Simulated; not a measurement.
**Varying the input for Li₂PdO₂**

All trials start from this input:

```yaml
crystal:
  lattice:
    - [-1.4875, 1.87, 4.677]
    - [1.4875, -1.87, 4.677]
    - [1.4875, 1.87, -4.677]
  atoms:
    - { symbol: Li, position: [0.265, 0.265, 0.0] }
    - { symbol: Li, position: [0.735, 0.735, 0.0] }
    - { symbol: Pd, position: [0.0, 0.0, 0.0] }
    - { symbol: O, position: [0.143, 0.643, 0.5] }
    - { symbol: O, position: [0.857, 0.357, 0.5] }
basis:
  ecutwfc: 420
kpoints:
  mp_grid: { grid: [6, 6, 6] }
hamiltonian:
  xc: pbe
scf:
  occupations: { method: gaussian, width: 0.1 }
output:
  forces: true
  stress: true
  eigenvalues: true
```

Command:

```bash
dft run input.yaml --threads 1 --pin off --max-ram 1331MiB --backend cpu --events-out ev --progress --plain --runs-dir out
```

The run converges in 6 SCF iterations on 46 irreducible k-points: pressure 9.03 GPa, largest force 1.213 eV/Å, gap on the sampled k-points 1.41 eV.

These settings were drawn at random to show what each does; none of the numbers is a converged property of the crystal. Each trial's input is given as a difference from the reference's; energies are extrapolated to zero smearing where there is one, and pressure is positive in compression.

Problem. Trial 1:

```diff
 basis:
-  ecutwfc: 420
+  ecutwfc: 240
 hamiltonian:
-  xc: pbe
+  xc: lda
```

What happens?

Solution. The run converges in 8 SCF iterations on 46 irreducible k-points: pressure -5.37 GPa (unreliable at so low a cutoff), largest force 0.908 eV/Å (unreliable too), gap on the sampled k-points 1.21 eV. It warns that the cutoff lies under the recommended one, 420 eV for these potentials.

Problem. Trial 2:

```diff
-basis:
-  ecutwfc: 420
+basis: {}
 kpoints:
-  mp_grid: { grid: [6, 6, 6] }
+  mp_grid: { grid: [7, 1, 7] }
 hamiltonian:
+  pseudopotentials: { kind: nc }
 scf:
+  lower_state_search: standard
```

What happens?

Solution. The run converges in 9 SCF iterations on 25 irreducible k-points: at 1240 eV, the cutoff that these potentials take when none is typed, pressure 9.75 GPa, largest force 1.317 eV/Å, gap on the sampled k-points 1.88 eV. It warns that the mesh lowers the symmetry.

Problem. Trial 3:

```diff
 hamiltonian:
+  dispersion: none
```

How does this run end?

Solution. The run converges in 6 SCF iterations on 46 irreducible k-points: pressure 9.03 GPa, largest force 1.213 eV/Å, gap on the sampled k-points 1.41 eV.

Problem. Trial 4:

```diff
 kpoints:
-  mp_grid: { grid: [6, 6, 6] }
+  mp_grid: { grid: [4, 4, 1] }
 hamiltonian:
-  xc: pbe
+  xc: revpbe
 scf:
+  convergence: { dr2_threshold: "1e-3 eV" }
```

What happens?

Solution. The run converges in 6 SCF iterations on 10 irreducible k-points: pressure 12.98 GPa, largest force 1.369 eV/Å, gap on the sampled k-points 1.92 eV. It warns that the SCF threshold is loose for the forces; that the SCF threshold is loose for the stress; that the mesh lowers the symmetry. Forces of revPBE on these PAW sets can be off by 10 %.

Problem. Trial 5:

```diff
 kpoints:
-  mp_grid: { grid: [6, 6, 6] }
+  mp_grid: { grid: [4, 4, 4], shift: [0.5, 0.5, 0] }
```

How does this run end?

Solution. The run converges in 6 SCF iterations on 20 irreducible k-points: energy 0.43 meV per atom below the reference, pressure 8.99 GPa, largest force 1.204 eV/Å, gap on the sampled k-points 1.74 eV. It warns that the mesh lowers the symmetry.

Problem. Trial 6 (origin moved):

```diff
 crystal:
   atoms:
-    - { symbol: Li, position: [0.265, 0.265, 0.0] }
-    - { symbol: Li, position: [0.735, 0.735, 0.0] }
-    - { symbol: Pd, position: [0.0, 0.0, 0.0] }
-    - { symbol: O, position: [0.143, 0.643, 0.5] }
-    - { symbol: O, position: [0.857, 0.357, 0.5] }
+    - { symbol: Li, position: [0.309, 0.633, 0.085] }
+    - { symbol: Li, position: [0.779, 1.103, 0.085] }
+    - { symbol: Pd, position: [0.044, 0.368, 0.085] }
+    - { symbol: O, position: [0.187, 1.011, 0.585] }
+    - { symbol: O, position: [0.901, 0.725, 0.585] }
 basis:
-  ecutwfc: 420
+  ecutwfc: 160
 kpoints:
-  mp_grid: { grid: [6, 6, 6] }
+  mp_grid: { grid: [4, 4, 4] }
+  band_path: { path: [[0, 0, 0], [0.5, 0, 0], [0.5, 0.5, 0.5]], npoints: 4 }
 hamiltonian:
-  xc: pbe
+  xc: pbesol
+  hubbard: { sites: [{ species: Pd, l: d, u_eff: 2.4 }] }
 scf:
-  occupations: { method: gaussian, width: 0.1 }
+  occupations: { method: cold, width: 0.013 }
+  lower_state_search: standard
+  max_iter: 300
```

What does the program give?

Solution. The run converges in 9 SCF iterations on 18 irreducible k-points: pressure 52.30 GPa (unreliable at so low a cutoff), largest force 7.143 eV/Å (unreliable too), gap on the sampled k-points 1.67 eV. It warns that the cutoff lies under the recommended one, 420 eV for these potentials. Under a U the state reached may not be the lowest.

Problem. Trial 7:

```diff
 basis:
+  ecutrho_ratio: 3
 kpoints:
-  mp_grid: { grid: [6, 6, 6] }
+  mp_grid: { kspacing: 1.0 }
 hamiltonian:
-  xc: pbe
+  xc: revpbe
+  hubbard: { sites: [{ species: Li, l: d, u_eff: 5.0 }] }
 scf:
+  n_extra_bands: 30
+  max_iter: 100
```

How does this run end?

Solution. The program refuses the input:

```text
Error: inconsistent input (hamiltonian.hubbard.sites[].l, hamiltonian.hubbard.sites[].shell): the file of Li doesn't list 3d, and it can't be added: PBE doesn't bind the shell 3d of the free atom, whose level lies at +0.47 eV. Type an atom or ion with it (hamiltonian.pseudopotentials.projection_atoms), take another file or name another shell
```

Next try, with these keys changed back:

```diff
 hamiltonian:
-  hubbard: { sites: [{ species: Li, l: d, u_eff: 5.0 }] }
```

The run converges in 7 SCF iterations on 8 irreducible k-points: pressure 11.94 GPa, largest force 1.250 eV/Å, gap on the sampled k-points 1.53 eV. It warns that the density cutoff lies under the recommended one.

Problem. Trial 8:

```diff
 kpoints:
-  mp_grid: { grid: [6, 6, 6] }
+  mp_grid: { grid: [2, 2, 2] }
 scf:
-  occupations: { method: gaussian, width: 0.1 }
+  occupations: { method: fermi_dirac, width: "300 K" }
+  algorithm: direct_min
+  max_iter: 55
```

How does this run end?

Solution. The run converges in 6 SCF iterations on 5 irreducible k-points: energy 15.2 meV per atom above the reference, pressure 10.32 GPa, largest force 1.144 eV/Å, gap on the sampled k-points 1.86 eV.

Time and hardware: 14 of the runs behind this took 2.1 to 39 s of wall time each (median 7.9 s), on one thread (processor not recorded). Of these: LDA single point, 6.9 s; revPBE single point (2 runs), 6 to 8.2 s each; PBE single point (5 runs), 4.3 to 22 s each; PBEsol+U single point, 11 s. Each time covers all that its run computed. The program was a development build.
